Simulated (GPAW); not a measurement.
Input of a GPAW 26.7.0 run:

Contents of run.py:

```python
from ase import Atoms
from ase.dft.bandgap import bandgap
from ase.io import write
from ase.units import Bohr, GPa
from gpaw import GPAW, PW
from gpaw.elf import elf_from_dft_calculation

atoms = Atoms(['Y', 'Se'],
              cell=[[0.0, 2.8515, 2.8515],
                    [2.8515, 0.0, 2.8515],
                    [2.8515, 2.8515, 0.0]],
              scaled_positions=[[0.5, 0.5, 0.5],
                                [0.0, 0.0, 0.0]],
              pbc=True)

calc = GPAW(mode=PW(600),
            xc='PBE',
            kpts={'size': (8, 8, 8), 'gamma': True},
            occupations={'name': 'fermi-dirac', 'width': 0.05},
            nbands=19,
            convergence={'density': 1e-05, 'energy': 1e-05},
            maxiter=150,
            txt='gpaw.txt')
atoms.calc = calc
energy = atoms.get_potential_energy()
forces = atoms.get_forces()
stress = atoms.get_stress()
calc.write('gs.gpw')
write('result.traj', atoms)
print(f'Energy: {energy:.6f} eV')
print('Forces (eV/A):')
print(forces.round(4))
print('Stress (GPa):', (stress / GPa).round(3))
print('Fermi level:', round(calc.get_fermi_level(), 4), 'eV')
print(f'Gap: {bandgap(calc)[0]:.4f} eV, direct: {bandgap(calc, direct=True)[0]:.4f} eV')

# fields on the real-space grid
write('density.cube', atoms, data=calc.get_pseudo_density() * Bohr**3)
write('potential.cube', atoms, data=calc.get_electrostatic_potential())
write('elf.cube', atoms, data=elf_from_dft_calculation(calc).data)
```

Potentials or basis: GPAW PAW data sets (gpaw-data 1.2.1), pw.

The run is started by

```sh
$ OMP_NUM_THREADS=1 python run.py
```

What does it give for the band gap on the k mesh?

None (metal or under the smearing width).

Predict the pressure.

2.8 GPa.

A run of the PBE single point behind this (2 atoms in its input) took 16 s of wall time on one thread of Arm Neoverse V2. The host was shared, so the time is rough.
